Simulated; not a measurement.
## What is wrong with this input? (InGaP$_{2}$)

Someone meant to compute InGaP$_{2}$ with PBEsol, plane waves and PAW and wrote this input.

```yaml
crystal:
  lattice:
    - [2.0273717651, 1.1705036343, 6.6343427726]
    - [-2.0273717651, 1.1705036343, 6.6343427726]
    - [0.0, -2.3410072687, 6.6343427726]
  atoms:
    - { symbol: In, position: [0.500247, 0.500247, 0.500247] }
    - { symbol: Ga, position: [0.000219, 0.000219, 0.000219] }
    - { symbol: P, position: [0.119575, 0.119575, 0.119575] }
    - { symbol: P, position: [0.629958, 0.629958, 0.629958] }
basis:
  ecutwfc: 420
kpoints:
  mp_grid: { grid: [12, 12, 12] }
hamiltonian:
  xc: pbesol
scf:
  occupations: { method: gaussian, width: 0.02 }
  max_iter: 2
  convergence: { accept_max_iter: true }
  initial_density: { chi_scale: 0, normalization: atom }
output:
  forces: true
  stress: true
  eigenvalues: true
```

Command:

```bash
dft run input.yaml --threads 1 --pin off --max-ram 2560MiB --backend cpu --events-out ev --progress --plain --runs-dir out
```

From the log (HF is the Harris–Foulkes energy, dr2 the density residual in eV):

```text
Warning: output.stress: scf.convergence.accept_max_iter lets an SCF close with its threshold on dr2 unmet. What such a close leaves in the stress no threshold then bounds, and a free energy that looks settled does not show it. To mend it, remove scf.convergence.accept_max_iter
basis.fft_grid_basis auto: the FFT boxes are laid along the combinations [[1, 0, -1], [0, 1, -1], [0, 0, 1]] of the cell's own vectors, 4.055, 4.055 and 7.035 Å long. The dense box has 30×30×48 points. Along the cell's own vectors, as sized, it would have 48×48×48, 2.56 times as many. Of the 6 symmetry operations that the crystal satisfies within crystal.symmetry.tolerance (time reversal apart …
Pseudopotential: In, paw, valence charge 13, recommended cutoff 420 eV (normal)
Pseudopotential: Ga, paw, valence charge 13, recommended cutoff 420 eV (normal)
Pseudopotential: P, paw, valence charge 5, recommended cutoff 420 eV (normal)
Crystal: 4 atoms, lattice volume = 94.462 Å³
Basis set: ecut = 420 eV, 1853 PW (Γ), FFT grids on a1−a3, a2−a3, a3, exchange–correlation on 60×60×96 points (8 copies of the dense FFT grid, shifted against one another)
Bands: 22, of which v1, the nominal top of the filled ones, is band 18 counted from 1 (17 counted from 0)
Symmetry: 6 space group operations
Space group: R3m (ITA 160), of the structure as read, at distance tolerance 4.6e-5 Å
k-points: 189 of 1728 (time reversal used)
PAW frozen core: In, regenerated for the run's functional, and the local potential with it (the file was generated under x = pbe(κ = 0.804, μ = 0.2195), c = pbe(β = 0.0667))
PAW frozen core: Ga, regenerated for the run's functional, and the local potential with it (the file was generated under x = pbe(κ = 0.804, μ = 0.2195), c = pbe(β = 0.0667))
PAW frozen core: P, regenerated for the run's functional, and the local potential with it (the file was generated under x = pbe(κ = 0.804, μ = 0.2195), c = pbe(β = 0.0667))
Initial density: superposition of atomic densities
SCF iter   1: HF=-10750.390104 eV  Δρ=3.96e-2  dr2=2.16e0
SCF iter   2: F=-10749.673398 eV  HF=-10749.828624 eV  Δρ=2.10e-2  dr2=3.89e-1
stopped at the declared iteration budget: scf.max_iter = 2 spent with dr2 = 3.9e-1 eV against the standard gate 1.0e-7 eV (scf.convergence.accept_max_iter; the run is reported unconverged — every observable carries the unconverged density's error)
SCF 1 stopped at its iteration budget after 2 iterations (unconverged): F = -10749.673398 eV  dr2 = 3.89e-1
SCF stopped at the declared iteration budget after 2 iterations (unconverged)
Free energy (F): -10749.673398 eV
E sigma→0 (E₀):  -10749.673398 eV
Fermi energy:    6.556934 eV
--- Forces (eV/Å), atoms counted from 1 ---
  atom   1  In     0.00000000    -0.00000000     0.05307090
  atom   2  Ga     0.00000000    -0.00000000     0.00591181
  atom   3  P      0.00000000     0.00000000    -0.02092175
  atom   4  P      0.00000000     0.00000000    -0.03673173
--- Stress (GPa, compression-positive) ---
       -2.658702       0.000000       0.000000
        0.000000      -2.658702       0.000000
        0.000000       0.000000      -2.688027
  P = ⅓ Tr σ = -2.6685 GPa (-26.685 kbar)
```

**Question.** Which fault does the input hold?
A. An unconverged density accepted at the iteration limit
B. A charge on a gapped cell under fixed occupations
C. A cutoff far under the potentials' need
D. An atom listed twice
E. Fixed occupations on a metal

**Answer.** A. The numbers come from a density that isn't self-consistent. The cure is a higher limit and no acceptance.

Mended input, as a difference (which also takes the starting density of the reference run):

```diff
 scf:
-  max_iter: 2
-  convergence: { accept_max_iter: true }
-  initial_density: { chi_scale: 0, normalization: atom }
```

Result of the mended run: a largest force of 0.057 eV/Å, a pressure of -2.60 GPa.

Time of the mended run: 27 s on 1 thread of Intel(R) Xeon(R) 6975P-C (Granite Rapids), on a shared host, peak memory 0.61 GiB.